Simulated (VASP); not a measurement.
Crystal: ZnNi.

```
Zn Ni
1.0
     2.75418    0.00000    0.00000
     0.00000    2.75418    0.00000
     0.00000    0.00000    3.21400
Zn Ni
1 1
Direct
  0.50000 0.50000 0.50000
  0.00000 0.00000 0.00000
```

```yaml
Program: VASP 6.6.1
Task: single point
Functional: PBE
Potentials_or_basis: VASP PAW PBE potentials, release 64 (Zn, Ni)
Cutoff: 520 eV
k_mesh: 10 × 10 × 8
Occupations: fermi-dirac, width 0.05 eV
Spin: collinear spin, ferromagnetic start
Starting_moments: "[0.0, 1.0] μB"
```

On this cell: pressure -0.9 GPa; largest force under 0.003 eV/Å; net moment 0.00 μB per cell; band gap on the k mesh none (metal or under the smearing width).

The same run follows on a disturbed copy (atoms moved at random, drawn with an rms of 0.05 Å):

```
CELL_PARAMETERS angstrom
2.75418 0.00000 0.00000
0.00000 2.75418 0.00000
0.00000 0.00000 3.21400
ATOMIC_POSITIONS crystal
Zn 0.48551 0.49904 0.49422
Ni 0.00326 0.98604 0.99205
```

**Question.** What does the disturbed cell give?

**Answer.** The energy (extrapolated to zero smearing) moves by +4.8 meV/atom; pressure -0.7 GPa; largest force 0.314 eV/Å; net moment 0.00 μB per cell; band gap on the k mesh none (metal or under the smearing width).

Forces on the atoms (eV/Å):
```
Zn   0.250 -0.183 -0.048
Ni  -0.250  0.183  0.048
```

Stress tensor (GPa, compression positive):
```
-1.24 -0.16 -0.05
-0.16 -1.18  0.04
-0.05  0.04  0.44
```

Timing: of two timed runs behind this (PBE single point; inputs of 2 atoms), the shorter took 79 s of wall time and the longer 4.3 min, on one MPI rank of Intel Xeon Platinum 8488C (Sapphire Rapids). Launch command: `mpirun -np 1 vasp_std > vasp.out`. The hosts were shared with other jobs, which can slow a run.
